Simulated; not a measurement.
Runs of the program on CuI (Marshite). The structure is cubic, space group F-43m (No. 216). The conventional cell has a = 6.063 Å, b = 6.063 Å, c = 6.063 Å, α = 90.00°, β = 90.00°, γ = 90.00°. Around I (site symmetry -43m) lie 4 Cu at 2.63 Å. Cu (site symmetry -43m) has 4 I at 2.63 Å as nearest neighbours.

| task | level | cell | k mesh | cutoff (eV) | smearing | gap on the mesh (eV) | pressure (GPa) | relaxed volume (Å³/atom) |
| --- | --- | --- | --- | --- | --- | --- | --- | --- |
| relaxation of cell and atoms | BLYP+D3(BJ) | relaxed | 8 × 8 × 8 | - | fermi-dirac 0.05 eV | 1.28 | 0.0 | 26.71 |
| relaxation of cell and atoms | RPBE | relaxed | 8 × 8 × 8 | - | fermi-dirac 0.05 eV | (b) | 0.0 | 29.69 |
| single point | LDA | as given | 8 × 8 × 8 | 283 | gaussian 0.02 eV | 0.94 | -4.4 | - |
| elastic constants | LDA | as given | 6 × 6 × 6 | 305 | fermi-dirac 0.05 eV | 0.94 | -4.4 | - |
| relaxation of cell and atoms | RPBE+D3(BJ) | relaxed | 8 × 8 × 8 | - | fermi-dirac 0.05 eV | (a) | 0.0 | 23.64 |

Alike in all rows: potentials or basis all-electron LAPW, scalar-relativistic; no spin polarisation; basis error allowed 0.001 eV/atom.

Estimate the missing entries.

(a) 1.75; (b) 1.11.

Caveats: spin-orbit coupling is left out, which moves the levels of the heavy elements; the cell is more than 3 GPa from zero pressure, which shifts response properties (some runs); the volume moved by over 15 % (some runs); the volume moved by -15 % from the deposited cell, more than functionals usually miss (some runs).

A k mesh can miss the band edges, and the runs leave out spin-orbit coupling on I.

Runs at the PBE level aren't shown here.

Wall time of the runs with 2 atoms in the input: LDA single point, 21 s; BLYP+D3(BJ) cell relaxation, 37 s; RPBE cell relaxation, 48 s; RPBE+D3(BJ) cell relaxation, 66 s; LDA elastic-constant run, 3.3 min. They ran on one thread of Arm Neoverse V1. Launch command: `dft run input.yaml --threads 1 --pin off --max-ram 3072MiB --backend cpu --events-out ev --progress --plain --runs-dir out`. Each time covers all that its run computed. The hosts were shared with other jobs. The program was a development build.
